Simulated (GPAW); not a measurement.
# TaN (P-6m2) in GPAW: relaxation of cell and atoms with PBE+D4

Aim: the relaxation of cell and atoms of TaN with PBE+D4.

Program: GPAW 26.7.0. These are calculated values, not measurements. Logs are shortened: lines on timing, memory, paths and dates and some standing lists are left out, and cuts for length are marked. The log counts tension as positive stress, the text compression.

### 1 The crystal as given

Symmetry: P-6m2, No. 187, hexagonal system. Conventional cell: a = 2.938 Å, b = 2.938 Å, c = 2.883 Å, α = 90.00°, β = 90.00°, γ = 120.00°. Ta (site symmetry -6m2) has 6 N at 2.23 Å as nearest neighbours. Around N (site symmetry -6m2) lie 6 Ta at 2.23 Å.

### 2 Relaxation of cell and atoms, PBE+D4

The input, run.py:

```python
from ase.calculators.mixing import SumCalculator
from ase.filters import FrechetCellFilter
from ase.io import write
from ase.optimize import BFGS
from ase.spacegroup import crystal
from dftd4.ase import DFTD4
from gpaw import GPAW, PW

# Ta 1b
# N 1e
atoms = crystal(['Ta', 'N'],
                basis=[[0.0, 0.0, 0.5],
                       [0.6666666667, 0.3333333333, 0.0]],
                spacegroup=187, setting=1,  # P-6m2
                cellpar=[2.938, 2.938, 2.883, 90.0, 90.0, 120.0],
                primitive_cell=True)

calc = GPAW(mode=PW(800),
            xc='PBE',
            kpts={'size': (7, 7, 7), 'gamma': True},
            occupations={'name': 'fermi-dirac', 'width': 0.05},
            nbands=19,
            convergence={'density': 1e-05, 'energy': 1e-05},
            maxiter=150,
            txt='gpaw.txt')
atoms.calc = SumCalculator([calc, DFTD4(method='pbe')])
opt = BFGS(FrechetCellFilter(atoms), trajectory='relax.traj', logfile='-')
done = opt.run(fmax=0.02, steps=40)
calc.write('gs.gpw')
write('result.traj', atoms)
print('Converged:', done)
print('Cell:', atoms.cell.cellpar().round(4))
print('Volume:', round(atoms.get_volume(), 4))
print(atoms.get_scaled_positions().round(5))
```

Potentials or basis: GPAW PAW data sets (gpaw-data 1.2.1), pw.

Launch:

```
OMP_NUM_THREADS=1 python run.py
```

gpaw.txt:

```text
__  _  _
 | _ |_)|_||  |
 |__||  | ||/\| - 26.7.0

Input parameters:
  mode=PW(ecut=800.0),
  convergence={'density': 1e-05, 'energy': 1e-05},
  kpts=MonkhorstPack(size=(7, 7, 7), gamma=True),
  maxiter=150,
  nbands=19,
  occupations=Occupations(name='fermi-dirac', width=0.05),
  xc=XC(name='PBE')

Diagonalizing LCAO Hamiltonian
Converting LCAO to pw mode

       Ta

           N

Atoms  # Å, Bohr magnetons
|   | symbol |        x |        y |        z |    initial magnetic moments |
|---|--------|----------|----------|----------|-----------------------------|
| 0 |     Ta | 0.000000 | 0.000000 | 1.441500 | ( 0.0000,  0.0000,  0.0000) |
| 1 |      N | 1.469000 | 0.848128 | 0.000000 | ( 0.0000,  0.0000,  0.0000) |

Unit cell  # Å
| periodic |         x |        y |        z |  lengths |     angles |
|----------|-----------|----------|----------|----------|------------|
|      yes |  2.938000 | 0.000000 | 0.000000 | 2.938000 |  90.000000 |
|      yes | -1.469000 | 2.544383 | 0.000000 | 2.938000 |  90.000000 |
|      yes |  0.000000 | 0.000000 | 2.883000 | 2.883000 | 120.000000 |

Number of symmetries: 12
Symmetry operations  # r_c * U_cc + t_c -> r_c
|    | kind |            matrix            |
|----|------|------------------------------|
|  0 |  σ   |  1, 1, 0,  0,-1, 0,  0, 0, 1 |
|  1 |  C2  |  1, 1, 0,  0,-1, 0,  0, 0,-1 |
|  2 |  E   |  1, 0, 0,  0, 1, 0,  0, 0, 1 |
|  3 |  σ   |  1, 0, 0,  0, 1, 0,  0, 0,-1 |
|  4 |  C3  |  0, 1, 0, -1,-1, 0,  0, 0, 1 |
|  5 |  S3  |  0, 1, 0, -1,-1, 0,  0, 0,-1 |
|  6 |  σ   |  0,-1, 0, -1, 0, 0,  0, 0, 1 |
|  7 |  C2  |  0,-1, 0, -1, 0, 0,  0, 0,-1 |
|  8 |  σ   | -1, 0, 0,  1, 1, 0,  0, 0, 1 |
|  9 |  C2  | -1, 0, 0,  1, 1, 0,  0, 0,-1 |
| 10 |  C3  | -1,-1, 0,  1, 0, 0,  0, 0, 1 |
| 11 |  S3  | -1,-1, 0,  1, 0, 0,  0, 0,-1 |

BZ-sampling:
  Number of BZ points: 343
  Number of IBZ points: 32

  Monkhorst-Pack size: [7, 7, 7]
  Monkhorst-Pack shift: [0, 0, 0]

K-points  # in reciprocal-cell coordinates
|     |                                coordinates |     weight |
|-----|--------------------------------------------|------------|
|   0 | (  0.00000000,   0.00000000,   0.00000000) | 0.00291545 |
|   1 | (  0.00000000,   0.00000000,   0.14285714) | 0.00583090 |
|   2 | (  0.00000000,   0.00000000,   0.28571429) | 0.00583090 |
|   3 | (  0.00000000,   0.00000000,   0.42857143) | 0.00583090 |
|   4 | (  0.14285714,   0.00000000,   0.00000000) | 0.01749271 |
|   5 | (  0.14285714,   0.00000000,   0.14285714) | 0.03498542 |
|   6 | (  0.14285714,   0.00000000,   0.28571429) | 0.03498542 |
|   7 | (  0.14285714,   0.00000000,   0.42857143) | 0.03498542 |
|   8 | (  0.28571429,  -0.14285714,   0.00000000) | 0.01749271 |
|   9 | (  0.28571429,  -0.14285714,   0.14285714) | 0.03498542 |
| ... |                                            |            |
|  31 | (  0.42857143,   0.42857143,   0.42857143) | 0.03498542 |

Plane wave coefficients: 1129
Cutoff: 800.0 eV

Spin-components: 1 (collinear spins)
Bands:           19
Projectors:      11
Spin-degeneracy: 2
Datatype:        complex128

Parallelization:
  kpt:    1
  domain: 1
  band:   1

Density:
  Valence electrons: 18.0
  Components: 1
  Grid points: [20 20 20]
  Charge: 0.0  # |e|

Potential:
  Grid points: [20 20 20]

species:
  Ta:
    name:    Tantalum
    Z:       73.0
    valence: 13
    core:    60
    charge:  0.0  # [|e|]
    compensation charges:
      type: gauss
      rc: 0.42  # [Å]
      lmax: 2
    cutoffs:
      filter: 2.36  # [Å]
      core: 3.45  # [Å]
    projectors
    | kind |    occ | energy [eV] | rcut [Å] |
    |------|--------|-------------|----------|
    |   5s |  2.000 |     -72.790 |    1.365 |
    |   6s |  2.000 |      -5.429 |    1.365 |
    |   5p |  6.000 |     -39.427 |    1.349 |
    |   6p |  0.000 |      -1.396 |    1.349 |
    |   5d |  3.000 |      -3.603 |    1.307 |
    |    d |        |      23.609 |    1.307 |

    Using partial waves for Ta as LCAO basis

  N:
    name:    Nitrogen
    Z:       7.0
    valence: 5
    core:    2
    charge:  0.0  # [|e|]
    compensation charges:
      type: gauss
      rc: 0.18  # [Å]
      lmax: 2
    cutoffs:
      filter: 1.11  # [Å]
      core: 0.96  # [Å]
    projectors
    | kind |    occ | energy [eV] | rcut [Å] |
    |------|--------|-------------|----------|
    |   2s |  2.000 |     -18.583 |    0.603 |
    |   2p |  3.000 |      -7.089 |    0.529 |
    |    s |        |       8.629 |    0.603 |
    |    p |        |      20.123 |    0.529 |
    |    d |        |       0.000 |    0.577 |

    Using partial waves for N as LCAO basis

Reference energy: -425654.162905  # eV

eigensolver:
  PPCG
  Converge bands: occupied
  niter=2

density mixing:
  MSR1-Mixer
  Pratt-step length: 0.05
  Maximum mixing coefficient: 0.75
  Old densities: 10
  SVD Regularization: 0.005
  Good broyden scale: 1.0
  Trust region scale: 1.0
  Backstep threshold: 4.0
  History deletion threshold: 6.0
  Fourier metric: weight=20.0, sigma=0.015

occupation numbers:
  Fermi-Dirac:
    width: 0.0500  # eV

poisson solver:
  ecut: 6400.0  # eV

xc functional:
  name: PBE with 2 nearest neighbor stencil

convergence criteria:
[... 6 lines left out ...]
|iter     | |      energy | eigst |  dens |
|---------|-|-------------|-------|-------|
|iter:   1| |  -21.885206 | -0.04 |       |
|iter:   2| |  -21.467080 | -2.48 | -0.96 |
|iter:   3| |  -20.557251 | -1.68 | -1.02 |
|iter:   4| |  -20.565451 | -3.11 | -1.63 |
|iter:   5| |  -20.574952 | -3.34 | -1.85 |
|iter:   6| |  -20.574949 | -4.84 | -2.77 |
|iter:   7| |  -20.574953c| -6.74 | -3.65 |
|iter:   8| |  -20.574953c| -7.58c| -4.10 |
|iter:   9| |  -20.574953c| -8.13c| -4.96 |
|iter:  10| |  -20.574953c| -9.00c| -5.65c|

Converged in 10 steps
Energy contributions relative to reference atoms: (reference = -425654.162905)

Energy contributions:
  Kinetic:          21.799376
  Coulomb:         -22.933773
  Zero:             -0.082511
  External:          0.000000
  Xc:              -19.357830
  Entropy:          -0.000429
  Spinorbit:         0.000000
  ----------------------------
  Free energy:     -20.575168
  Extrapolated:    -20.574953

dipole moment: (-4.719826, -9.437988, -7.155928)  # |e|*Ang

Fermi level: 14.301
Eigenvalues  # (at kpt = [0.000, 0.000, 0.000])
| band index |      eig [eV] | occ [0-2] |
|------------|---------------|-----------|
|          0 |       -54.136 |     2.000 |
|          1 |       -20.689 |     2.000 |
|          2 |       -20.418 |     2.000 |
|          3 |       -20.418 |     2.000 |
|          4 |        -3.547 |     2.000 |
|          5 |         9.640 |     2.000 |
[... 9 lines left out ...]
|         15 |        30.518 |     0.000 |
|         16 |        30.518 |     0.000 |
|        ... |               |           |
|         18 |        37.529 |     0.000 |

No gap
No difference between direct/indirect transitions

Stress tensor  # eV/Ang^3
|         x |         y |         z |
|-----------|-----------|-----------|
| -0.028518 | -0.000000 |  0.000000 |
| -0.000000 | -0.028518 |  0.000000 |
|  0.000000 |  0.000000 | -0.032674 |

Forces  # eV/Ang
|        x |       y |       z |
|----------|---------|---------|
|  0.00000 | 0.00000 | 0.00000 |  # Ta   0
| -0.00000 | 0.00000 | 0.00000 |  # N    1

# Writing to gs.gpw (mode='')
```

stdout:

```text
Step          Energy          fmax
BFGS:    0      -21.194938        0.012446
Converged: True
Cell: [  2.938   2.938   2.883  90.     90.    120.   ]
Volume: 21.5516
[[0.      0.      0.5    ]
 [0.66667 0.33333 0.     ]]
```

Run time: 7.7 s. Hardware: 1 thread of Intel Xeon 6975P-C (Granite Rapids), shared host; peak memory 0.16 GiB.

What came out:

```
Free energy                : -21.1952 eV
Pressure after relaxing    : -0.1 GPa
Band gap on the k mesh     : none (metal or under the smearing width)
Dispersion energy per atom : -0.310 eV
```

Stress tensor (GPa, compression positive):
```
-0.19  0.00  0.00
 0.00 -0.19  0.00
 0.00  0.00  0.09
```

Final structure:
```
Ta N
1.0
     2.93800    0.00000    0.00000
    -1.46900    2.54438    0.00000
     0.00000    0.00000    2.88300
Ta N
1 1
Direct
  0.00000 0.00000 0.50000
  0.66667 0.33333 0.00000
```

Levels at points of the mesh, in eV from the Fermi level:
```
           k point  band 7  band 8  band 9  band 10  band 11  band 12
(0.00, 0.00, 0.00)   -4.66   -4.29   -3.05     2.12     3.46     3.46
```

Caveat: the relaxation stopped at its first step, so nothing moved; the real-space grid changes only in steps as the cell moves; pairwise dispersion overbinds metals, which lowers pressure and volume. The run has no spin-orbit coupling, so splittings on Ta are missing.
